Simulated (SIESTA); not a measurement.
The system is Ag.

```
Ag
1.0
     0.00000    2.04275    2.04275
     2.04275    0.00000    2.04275
     2.04275    2.04275    0.00000
Ag
1
Cartesian
  0.0000 0.0000 0.0000
```

```yaml
Program: SIESTA 5.4.2
Task: relaxation of cell and atoms
Functional: vdW-DF2
Potentials_or_basis: PseudoDojo 0.4 standard (PBE files)
Basis: DZP (energy shift 0.002 Ry)
Grid_cutoff: 800 Ry
Energy_shift: 0.002 Ry
k_mesh: 11 × 11 × 11
Occupations: fermi-dirac, width 0.05 eV
Spin: no spin polarisation
```

At the start: pressure 17.5 GPa; volume 17.05 Å³/atom.

How do energy, volume and symmetry change on relaxing?

Over 6 steps the energy falls by 140.1 meV/atom and the volume is 20.05 Å³/atom (+17.6 %); space group Fm-3m (No. 225, to 0.05 Å).

The path:
| step | energy change (eV) | largest force (eV/Å) | pressure (GPa) | volume (Å³) |
| --- | --- | --- | --- | --- |
| 1 | 0.0000 | 0.0000 | 17.54 | 17.05 |
| 2 | -0.0562 | 0.0000 | 12.76 | 17.65 |
| 3 | -0.1141 | 0.0000 | 6.31 | 18.63 |
| 4 | -0.1390 | 0.0000 | 1.09 | 19.74 |
| 5 | -0.1327 | 0.0000 | -2.71 | 20.89 |
| 6 | -0.1401 | 0.0000 | -0.02 | 20.05 |

Final structure:
```xyz
1
Lattice="0.0000 2.1562 2.1562 2.1562 0.0000 2.1562 2.1562 2.1562 0.0000" Properties=species:S:1:pos:R:3 pbc="T T T"
Ag    0.0000    0.0000    0.0000
```

Caveat: semicore shells carry a single zeta, which can move pressures by several GPa and volumes by a few percent; the volume moved by over 15 %; the potentials were made for another functional, which shifts forces and pressure; the volume moved by +18 % from the deposited cell, more than functionals usually miss; the basis of atomic orbitals isn't converged, which shifts pressures, moduli and gaps.

The vdW-DF2 cell relaxation behind this took 2.8 min of wall time on one thread of Arm Neoverse V2. Command: `siesta < Ag.fdf > Ag.out 2>&1`. The host was shared with other jobs.
